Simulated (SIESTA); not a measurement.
# MgSe in SIESTA: convergence with ElectronicTemperature

Input of the first run (ElectronicTemperature 0.5); the others differ in this setting and in those tied to it:

run.py

```python
from ase import Atoms
from ase.calculators.siesta import Siesta
from ase.units import Ry, GPa

atoms = Atoms(
    ['Se', 'Se', 'Mg', 'Mg'],
    cell=[
        [4.2214672133, 0.0, 0.0],
        [-2.1107336067, 3.655897848, 0.0],
        [0.0, 0.0, 6.81671783],
    ],
    scaled_positions=[
        [0.326858, 0.668967, 0.375195],
        [0.659413, 0.323758, 0.871267],
        [0.327806, 0.663108, 0.997355],
        [0.67157, 0.341181, 0.500938],
    ],
    pbc=True,
)

fdf = {
    'SCFMustConverge': False,
    'OccupationFunction': 'FD',
    'ElectronicTemperature': '0.5 eV',
    'MaxSCFIterations': '120',
    'SCF.Mixer.Method': 'Pulay',
    'SCF.Mixer.Weight': '0.25',
    'SCF.Mixer.History': '8',
    'SCF.DM.Tolerance': '5.0e-05',
    'SCF.H.Tolerance': '1.0e-03 eV',
    'WriteForces': 'true',
    'Charge.Mulliken': 'end',
}
calc = Siesta(
    label="MgSe",
    command="siesta < PREFIX.fdf > PREFIX.out",
    pseudo_path="pseudos",
    pseudo_qualifier="",
    xc=('GGA', 'PBE'),
    basis_set="DZP",
    mesh_cutoff=800 * Ry,
    energy_shift=0.002 * Ry,
    kpts=[5, 5, 3],
    spin="non-polarized",
    fdf_arguments=fdf,
)
atoms.calc = calc

print(f"energy = {atoms.get_potential_energy():.6f} eV")
free = atoms.get_potential_energy(force_consistent=True)
print(f"free energy = {free:.6f} eV")
print("forces (eV/A):")
print(atoms.get_forces(apply_constraint=False).round(6))
print("stress (GPa, Voigt order, tension positive):", (atoms.get_stress() / GPa).round(4))
```

Potentials or basis: PseudoDojo 0.4 standard (PBE files), DZP (energy shift 0.002 Ry).

Command:

```bash
$ python run.py
```

The cell isn't the ideal one: atoms moved at random, drawn with an rms of 0.05 Å.

The cell comes from a database or a generator and needn't be the stable form of this composition.

Hardware: 1 thread of Arm Neoverse V1, on a shared host.

| ElectronicTemperature | energy less the tightest run, at zero smearing (meV/atom) | pressure (GPa) | largest force (eV/Å) | gap on the mesh (eV) | SCF cycles | CPU time (s) | peak memory (GiB) |
| --- | --- | --- | --- | --- | --- | --- | --- |
| 0.5 | 12.44 | 3.62 | 0.420 | 2.594 | 9 | 42 | 0.37 |
| 0.3 | 0.75 | 3.47 | 0.425 | 2.590 | 9 | 41 | 0.37 |
| 0.2 | 0.06 | 3.45 | 0.425 | 2.590 | 9 | 41 | 0.37 |
| 0.1 | 0.00 | 3.45 | 0.425 | 2.590 | 9 | 41 | 0.37 |
| 0.05 | 0.00 | 3.45 | 0.425 | 2.590 | 9 | 41 | 0.37 |
| 0.025 | 0.00 | 3.45 | 0.425 | 2.590 | 9 | 42 | 0.37 |
| 0.01 | 0.00 | 3.45 | 0.425 | 2.590 | 9 | 42 | 0.37 |

Against the tightest run, the energy stays within 1 meV/atom from 0.3 on; the pressure stays within 0.1 GPa from 0.3 on; the largest force stays within 0.005 eV/Å from 0.3 on; the gap on the mesh stays within 0.01 eV from 0.5 on. The tightest run that finished is the yardstick and may itself not be fully converged.

Caveat, for the tightest run too: semicore shells carry a single zeta, which can move pressures by several GPa and volumes by a few percent; the basis of atomic orbitals isn't converged, which shifts pressures, moduli and gaps.
